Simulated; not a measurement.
**Deforming TiSe$_{2}$**

```
CELL_PARAMETERS angstrom
3.53600 0.00000 0.00000
-1.76800 3.06227 0.00000
0.00000 0.00000 6.00400
ATOMIC_POSITIONS crystal
Ti 0.00000 0.00000 0.00000
Se 0.33333 0.66667 0.25520
Se 0.66667 0.33333 0.74480
```

Atom numbers follow the list: Ti1, Se2, Se3.

The cell is COD entry 1548816, which may be a prediction rather than a measurement; nothing was relaxed.

Theory: DFT, PBE, all-electron LAPW, scalar-relativistic.

Sampling and basis: a Γ-centred 12×12×6 k mesh, Fermi–Dirac smearing of 0.03 eV, basis error target 1 meV/atom, no spin polarisation.

The unchanged cell is at 1.50 GPa.

In a metal, stresses and small energies carry noise from the k mesh.

x, y and z are the Cartesian axes of the cell as listed; fractional coordinates follow a strain, and an engineering shear is twice the off-diagonal strain component.

(1) With this change (equal xy, yz and zx engineering shear strains of -3 %), what becomes of the energy and stress and forces?

(2) With this change (equal xy, yz and zx engineering shear strains of -1 %), what becomes of the energy and stress and forces?

(3) With this change (equal xy, yz and zx engineering shear strains of +2 %), what becomes of the energy and stress and forces?

(4) With this change (equal xy, yz and zx engineering shear strains of -2 %), what becomes of the energy and stress and forces?

With equal xy, yz and zx engineering shear strains of +1 %: energy change under 1 meV/atom; stress change (xx, yy, zz, yz, xz, xy) 0.21, -0.19, 0.03, -0.69, -0.49, -0.27 GPa, compression positive; change of the force on Se2 (-0.056, -0.079, 0.003) eV/Å.

(5) With this change (equal xy, yz and zx engineering shear strains of +3 %), what becomes of the energy and stress and forces?

## Answers

(1) Energy change +9 meV/atom; stress change (xx, yy, zz, yz, xz, xy) -0.55, 0.75, 0.22, 2.11, 1.37, 0.80 GPa, compression positive; change of the force on Se2 (0.158, 0.246, 0.025) eV/Å.

(2) Energy change under 1 meV/atom; stress change (xx, yy, zz, yz, xz, xy) -0.20, 0.22, 0.03, 0.70, 0.48, 0.27 GPa, compression positive; change of the force on Se2 (0.054, 0.080, 0.003) eV/Å.

(3) Energy change +4 meV/atom; stress change (xx, yy, zz, yz, xz, xy) 0.44, -0.36, 0.11, -1.36, -1.01, -0.53 GPa, compression positive; change of the force on Se2 (-0.115, -0.156, 0.012) eV/Å.

(4) Energy change +4 meV/atom; stress change (xx, yy, zz, yz, xz, xy) -0.38, 0.47, 0.10, 1.40, 0.93, 0.54 GPa, compression positive; change of the force on Se2 (0.107, 0.162, 0.012) eV/Å.

(5) Energy change +9 meV/atom; stress change (xx, yy, zz, yz, xz, xy) 0.68, -0.50, 0.24, -2.03, -1.54, -0.78 GPa, compression positive; change of the force on Se2 (-0.175, -0.231, 0.026) eV/Å.

Timing: 7 timed runs behind this (inputs of 3 atoms) took 68 s to 4.3 min of wall time each (median 3.6 min), on one thread of Arm Neoverse V1 or Arm Neoverse V2 (where recorded). Launch command of the longest: `dft run input.yaml --threads 1 --pin off --max-ram 6144MiB --backend cpu --events-out ev --progress --plain --runs-dir out`. Some hosts were shared with other jobs. The program was a development build.
